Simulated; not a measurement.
(100) slab cut from the bulk of HfS2, 15 Å of vacuum:

```xyz
12
Lattice="3.6514 0.0000 0.0000 0.0000 6.8573 0.0000 0.0000 0.0000 26.5948" Properties=species:S:1:pos:R:3 pbc="T T T"
Hf    1.8257    0.0000    7.5000
S     0.0000    5.4105    8.5541
S     1.8257    1.4468    9.6081
Hf    0.0000    0.0000   10.6622
S     1.8257    5.4105   11.7163
S     0.0000    1.4468   12.7704
Hf    1.8257    0.0000   13.8244
S     0.0000    5.4105   14.8785
S     1.8257    1.4468   15.9326
Hf    0.0000    0.0000   16.9866
S     1.8257    5.4105   18.0407
S     0.0000    1.4468   19.0948
```

These are results of DFT PBE, scalar-relativistic, plane waves, PAW, not measurements. Cutoff 420 eV; k points 7×4×1 on the computed 12-atom cell (Γ-centred); Gaussian smearing, width 0.05 eV; no spin polarisation. A dipole correction removes the field between periodic images along c.

This base run converges in 21 iterations with a largest force of 1.806 eV/Å and a work function of 7.01 eV on the top face.

One setting at a time is then changed, some of them on purpose to poor values; changes count from the base run, energies are extrapolated to zero smearing, γ keeps the base's bulk energy, atoms stay where they are, and risky runs are capped at 50 to 100 iterations.

Q: What does each change do? k mesh 7×4×3; field of 4.0 V/Å along c; the slab thinned to 6 atoms (same faces, atoms at the bulk's places); occupations fermi-dirac 0.3 eV; n_extra_bands = 30; cutoff 550 eV; vacuum of 7 Å.

A:
```csv
change,outcome,SCF iterations,ΔE (meV/atom),Δγ (J/m²),Δφ top (eV),largest force (eV/Å),largest change of a force (eV/Å)
k mesh 7×4×3,converged,19,0.0,0.000,0.00,1.805,0.000
field of 4.0 V/Å along c,converged with warnings,27,-1189.3,,,1.730,0.828
"the slab thinned to 6 atoms (same faces, atoms at the bulk's places)",converged with warnings,15,+538.7,-0.196,-0.13,3.332,
occupations fermi-dirac 0.3 eV,converged,11,-14.1,-0.054,-0.17,2.194,0.619
n_extra_bands = 30,converged,23,0.0,0.000,0.00,1.806,0.000
cutoff 550 eV,converged,22,-0.6,,0.00,1.805,0.001
vacuum of 7 Å,converged with warnings,32,+1.4,+0.005,+0.05,1.836,0.030
```

Spin-orbit coupling is left out, which matters for the bands of heavy elements. In some of the runs (field 4.0, vacuum 7) charge leaks into the vacuum, so their work functions can be off.

Cost: 8 runs of about 14 core-minutes in all, on Oxide Virtual Turin-like Processor (Zen 5) (shared hosts).